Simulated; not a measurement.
# Computed properties of MgRh

```xyz
2
Lattice="3.0992 0.0000 0.0000 0.0000 3.0992 0.0000 0.0000 0.0000 3.0992" Properties=species:S:1:pos:R:3 pbc="T T T"
Mg    0.0000    0.0000    0.0000
Rh    1.5496    1.5496    1.5496
```

Atoms are numbered in the order listed.

The cell comes from COD entry 1539836, which wasn't checked; take it as a given geometry.

Spin polarisation is left out, and whether a magnetic state lies lower isn't shown here.

All numbers are computed: DFT, LDA, all-electron LAPW, scalar-relativistic; DFT, LDA, PAW with the program's default frozen-core files, scalar-relativistic.

For LAPW: a Γ-centred 13×13×13 k mesh, Fermi–Dirac smearing of 0.05 eV, basis error target 0.25 meV/atom, no spin polarisation. PAW takes a cutoff of 420 eV at this cell (files made with PBE, cores remade for this functional). The runs share mesh, smearing and spin set-up. Values come from LAPW unless marked.

```
Bader charges (from the PAW run)                  : Mg1 +1.50, Rh2 -1.50 e
Band gap                                          : none: with an odd electron count and no spin polarisation the bands can't all be full, a metal in this set-up (spin order or a larger cell could open a gap)
Density of states at the Fermi level (0.2 eV bin) : 1.13 states/eV per cell
Volume per atom                                   : 100.4 bohr³
```

Question: Give the computed value. Löwdin charges (with 0.30 e of the cell spilling out of the atomic basis, so their sizes and signs hang on that basis).

Answer: Mg1 1.07, Rh2 -0.77 e.

Question: Give the computed value. Pressure at this cell.

Answer: -6.24 GPa.

Of two timed runs behind this (inputs of 2 atoms), the shorter took 12 s of wall time and the longer 30 s, on one thread of Arm Neoverse V1. Launch command: `dft run input.yaml --threads 1 --pin off --max-ram 3072MiB --backend cpu --events-out ev --progress --plain --runs-dir out`. The hosts were shared, and the program was a development build.
